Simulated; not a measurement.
## VPt₃ (I4/mmm): electronic heat capacity from the density of states

All numbers below come from DFT PBE, scalar-relativistic, plane waves, PAW.

Plane waves to 420 eV, a k mesh through Γ of 16×16×16 on the computed 4-atom cell and Gaussian smearing (0.10 eV); collinear spin from starting moments 0.77 0 0 0 μB.

Relaxed cell: I4/mmm, a = 3.886 Å, b = 3.886 Å, c = 7.929 Å, α = 90.00°, β = 90.00°, γ = 90.00°, 4 atoms in the primitive cell. Whether it is the stable form of this composition wasn't checked.

The density of states at the Fermi level is 3.912 states/eV in the cell of 4 atoms (1 formula unit; both spins, tetrahedra on a 24×24×24 mesh). The run ends with a moment of 0.65 μB a cell (largest on a site 0.70 μB), and the figure is for this state; a paramagnetic sample can have a quite different one. Another magnetic order, if the compound takes it, can change N(E_F) and the shape of the cell a good deal.

Q: What Sommerfeld coefficient does this give?

A: Per formula unit N(E_F) = 3.912 states/eV. γ = (π²/3) k_B² N(E_F) N_A = 2.357 mJ/(mol K²) per state/eV, so γ = 9.2 mJ/(mol K²), a mole of formula units. This is the bare band result: a measured γ of the same phase and magnetic order is as a rule larger by a factor 1 + λ from phonons and spin fluctuations. N(E_F) at one energy is sensitive to the mesh where the density of states has sharp peaks.

Spin-orbit coupling is left out, which matters for the bands of heavy elements.

Only this magnetic start was tried.

Cost: 1 run of about 4.1 core-minutes, on Intel Xeon Platinum 8488C (Sapphire Rapids) (shared hosts).